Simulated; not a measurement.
# KNbO3: the cost of one run

Program: an electronic-structure code. Level of theory: DFT LDA, scalar-relativistic, plane waves, PAW. These are calculated values, not measurements.

## (1) The structure to begin with

It takes space group Pm-3m (No. 221, cubic). Conventional cell: a = 4.029 Å, b = 4.029 Å, c = 4.029 Å, α = 90.00°, β = 90.00°, γ = 90.00°. Around K (site symmetry m-3m) lie 12 O at 2.85 Å. Nb (site symmetry m-3m) has 6 O at 2.01 Å as nearest neighbours. Around O (site symmetry 4/mmm) lie 2 Nb at 2.01 Å and 4 K at 2.85 Å.

Structure file:

```cif
data_structure
_symmetry_space_group_name_H-M 'P 1'
_symmetry_Int_Tables_number 1
_cell_length_a 4.0292
_cell_length_b 4.0292
_cell_length_c 4.0292
_cell_angle_alpha 90.000
_cell_angle_beta 90.000
_cell_angle_gamma 90.000
_cell_volume 65.41
loop_
_atom_site_label
_atom_site_type_symbol
_atom_site_fract_x
_atom_site_fract_y
_atom_site_fract_z
_atom_site_occupancy
K1 K 0.00000 0.00000 0.00000 1
Nb1 Nb 0.50000 0.50000 0.50000 1
O1 O 0.00000 0.50000 0.50000 1
O2 O 0.50000 0.00000 0.50000 1
O3 O 0.50000 0.50000 0.00000 1
```

It goes back to an entry of the Materials Project, which need not be the stable form.

No relaxation comes first: the listed cell is the starting point.

## (2) Zero of energy

The reference gives a free energy of -7610.1684 eV, pressure -10.29 GPa, largest force 0.000 eV/Å and gap on the mesh 1.45 eV. It was computed beforehand with the settings of the runs below.

## (3) The scan: a two-dimensional strain map

The cell is strained by p along both x and y and by q along z, with fractional coordinates fixed.

## (4) Point p = -0.050, q = -0.050

input.yaml

```yaml
crystal:
  lattice:
    - [3.827723641, 0.0, 0.0]
    - [0.0, 3.827723641, 0.0]
    - [0.0, 0.0, 3.827723641]
  atoms:
    - { symbol: K, position: [0.0, 0.0, 0.0] }
    - { symbol: Nb, position: [0.5, 0.5, 0.5] }
    - { symbol: O, position: [0.0, 0.5, 0.5] }
    - { symbol: O, position: [0.5, 0.0, 0.5] }
    - { symbol: O, position: [0.5, 0.5, 0.0] }
basis:
  ecutwfc: 420
kpoints:
  mp_grid: { grid: [8, 8, 8] }
hamiltonian:
  xc: lda
scf:
  occupations: { method: gaussian, width: 0.05 }
output:
  forces: true
  stress: true
  eigenvalues: true
```

The run is started by

```console
$ dft run input.yaml --threads 1 --pin off --max-ram 1228MiB --backend cpu --events-out ev --progress --plain --runs-dir out
```

**Question.** How long does this run take on 1 thread of an Arm CPU, shared host, and how much memory does it need?

About 4.9 s, with a peak of 0.33 GiB.
